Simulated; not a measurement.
GaP: the effect of functional

Crystal: GaP.

```xyz
4
Lattice="1.9034 1.0989 6.2995 -1.9034 1.0989 6.2995 0.0000 -2.1978 6.2995" Properties=species:S:1:pos:R:3 pbc="T T T"
Ga    0.0000    0.0000   10.6707
Ga    0.0000    0.0000    8.2279
P     0.0000    0.0000   17.8140
P     0.0000    0.0000    1.0846
```

Measurements of this composition are mostly on another form, of space group No. 216.

The cell isn't the ideal one: volume scaled by 0.94.

Alike in all runs:

- Program: an electronic-structure code
- Task: single point
- Potentials or basis: all-electron LAPW, scalar-relativistic
- Basis error allowed: 0.002 eV/atom
- k mesh: 8 × 8 × 8
- Occupations: fermi-dirac, width 0.05 eV
- Spin: no spin polarisation

```csv
functional,cutoff,gap on the mesh (eV),pressure (GPa),largest force (eV/Å)
LDA,300 eV (chosen from the basis error),0.71,-0.3,0.30
PBEsol,299 eV (chosen from the basis error),0.72,1.9,0.28
r2SCAN,299 eV (chosen from the basis error),?,?,?
```

What does the run with functional r2SCAN give?

gap on the mesh 1.06 eV; pressure 2.8 GPa; largest force 0.23 eV/Å.

A k mesh can miss the band edges.

Wall times with 4 atoms in the input: PBEsol single point, 42 s; LDA single point, 45 s; r2SCAN single point, 47 s. They ran on 2 threads of AMD EPYC 7R43 (Zen 3). Each time covers all that its run computed. The hosts were shared with other jobs. The program was a development build.
